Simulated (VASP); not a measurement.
# CsSnBr₃: relaxation of the cell

CsSnBr₃, Pm-3m (no. 221), 5 atoms in the cell. PBE; PAW potentials Cs_sv_GW, Sn_d_GW, Br_GW (PBE set).

What the run is for: choice of potentials; Relaxation passes: 2.

## Input

INCAR.step1:
```
GGA      = PE             # functional
ISMEAR   = 0              # smearing method
SIGMA    = 0.03           # smearing width, eV
LWAVE    = False          # write WAVECAR
LCHARG   = False          # write CHGCAR
NSW      = 60             # ionic steps
PREC     = Accurate       # precision mode
LASPH    = True           # aspherical terms in the spheres
LREAL    = False          # projectors in reciprocal space
ALGO     = Normal         # electronic algorithm
EDIFF    = 1E-7           # SCF threshold, eV
NELM     = 120            # most SCF steps
GGA_COMPAT= False        
IBRION   = 2              # ionic algorithm
ISIF     = 3              # what is computed and relaxed
EDIFFG   = -0.005         # ionic threshold
NELMIN   = 4            
ENCUT    = 500            # plane-wave cutoff, eV
EFERMI   = MIDGAP        
```

INCAR.step3, as INCAR.step1 but for:
```
- NSW = 60
- IBRION = 2
- ISIF = 3
- EDIFFG = -0.005
- NELMIN = 4
+ ISIF = 2
```

KPOINTS:
```
k-points
0
Gamma
  4 4 4
```

POSCAR.step1:
```
CsSnBr3
1.0
    5.8390056100      0.0000000000      0.0000000000
    0.0000000000      5.8390056100      0.0000000000
    0.0000000000      0.0000000000      5.8390056100
Cs Sn Br
1 1 3
Direct
    0.0000000000      0.0000000000      0.0000000000
    0.5000000000      0.5000000000      0.5000000000
    0.0000000000      0.5000000000      0.5000000000
    0.5000000000      0.5000000000      0.0000000000
    0.5000000000      0.0000000000      0.5000000000
```

Commands (each step's output is kept before the next begins):
```
cat potpaw_PBE.64/Cs_sv_GW/POTCAR potpaw_PBE.64/Sn_d_GW/POTCAR potpaw_PBE.64/Br_GW/POTCAR > POTCAR
cp INCAR.step1 INCAR
cp POSCAR.step1 POSCAR
mpirun -np 1 vasp_std > vasp.out
cp CONTCAR POSCAR
mpirun -np 1 vasp_std > vasp.out
cp CONTCAR POSCAR
cp INCAR.step3 INCAR
mpirun -np 1 vasp_std > vasp.out
```

## Result

- Volume (A^3): 206.118
- Pressure left (GPa): 0.00
- Ionic steps: 4
- SCF steps in all: 63

Ionic steps (each pass sets up its plane waves anew for its first cell):

| Pass | Step | Energy (eV) | Volume (A^3/atom) | Pressure (GPa) | SCF steps |
|---|---|---|---|---|---|
| 1 | 1 | -17.46027 | 39.8150 | 0.73 | 15 |
| 1 | 2 | -17.47501 | 40.8749 | 0.17 | 11 |
| 1 | 3 | -17.47595 | 41.2237 | 0.00 | 9 |
| 2 | 4 | -17.47642 | 41.2237 | -0.00 | 14 |

The volume after each pass is 41.2237, 41.2237 A^3/atom.

VASP 6.6.1 took 277 s on 1 core (Intel Xeon 6975P-C (Granite Rapids)), a shared host.
